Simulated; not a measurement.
**Magnetovolume behaviour of NaCrO2 (R-3m)**

```
Na Cr O
1.0
     1.49540    0.86337    5.25411
    -1.49540    0.86337    5.25411
     0.00000   -1.72674    5.25411
Na Cr O
1 1 2
Direct
  0.50000 0.50000 0.50000
  0.00000 0.00000 0.00000
  0.26720 0.26720 0.26720
  0.73280 0.73280 0.73280
```

The reference geometry is a structure from the Materials Project; nothing is relaxed.

Functional, mesh and filling: PBE, 11×11×11 k mesh, Fermi–Dirac smearing of 0.05 eV. PAW means the program on its default frozen-core files; LAPW is all-electron LAPW. Site moments are integrated in spheres about the atoms, whose radii differ between the methods. Start moments of the first PAW run (μB): Cr2 3.

The cell shown is scaled evenly to other volumes, and every spin-polarised run starts from the same moments.

The search for lower states is left at its default.

Problem. Over V/V₀ from 0.72 to 1.18, do the moments collapse, and if so where?

Solution. The moments survive down to the smallest volume, V/V₀ = 0.72 at 119 GPa, where the largest is 2.12 μB.
```csv
V/V₀,Å³/atom,M PAW (μB/cell),M LAPW (μB/cell),"largest site moment, PAW (μB)",P PAW (GPa),P LAPW (GPa),"F − F(unpolarised), PAW (meV/atom)"
0.72,7.33,2.98,–,2.12,119.5,–,-81
0.8,8.14,3.00,3.00,2.23,66.9,66.9,-165
0.85,8.65,3.00,–,2.28,44.3,–,-209
0.9,9.16,3.00,3.00,2.33,27.2,27.3,-246
0.95,9.67,3.00,–,2.38,14.2,–,-280
1,10.18,3.00,3.00,2.43,4.3,4.3,-309
1.05,10.68,3.00,3.00,2.47,-3.3,-3.3,-334
1.1,11.19,3.00,–,2.51,-9.2,–,-357
1.18,12.01,3.00,–,2.58,-15.8,–,-389
```

Problem. How fast does the largest site moment change with volume about V₀?

Solution. d ln m/d ln V ≈ ln(2.470/2.381)/ln(1.05/0.95) = 0.37. The cell's moment hardly changes over this step, so the change is one of how the spin density is shared between this sphere and its surroundings.

Problem. Fit a third-order Birch–Murnaghan equation to the PAW pressures of the magnetic runs between 0.85 and 1.11 V₀. What are the zero-pressure volume and bulk modulus, and what do the unpolarised runs give?

Solution. V = 10.45 Å³/atom (1.027 V₀), B = 155 GPa, B′ = 4.4, with a worst miss of 0.02 GPa. The unpolarised pressures, 31.6, 16.1, 4.5, -4.3, -10.9, -16.0 GPa at V/V₀ = 0.85, 0.9, 0.95, 1, 1.05, 1.1, give 9.91 Å³/atom and 171 GPa, so the moments change the volume by +5.4 %. Cell shape and inner coordinates are held, so these aren't the relaxed crystal's values unless symmetry fixes them.

Under strong compression frozen cores are worth checking against an all-electron run. These are results for the start and cell typed. The real compound can order otherwise, in a larger cell, or not at all, since semilocal functionals without spin fluctuations often overstate magnetism; near a collapse of the moment, mesh and smearing move it by tens of per cent.

Run times: 22 timed runs behind this (inputs of 4 atoms) took 2.7 to 94 s of wall time each (median 9.8 s), on 2 threads of Arm Neoverse V1. Launch command: `dft run input.yaml --threads 2 --pin off --max-ram 6144MiB --backend cpu --events-out ev --progress --plain --runs-dir out`. The hosts were shared with other jobs. The program was a development build.
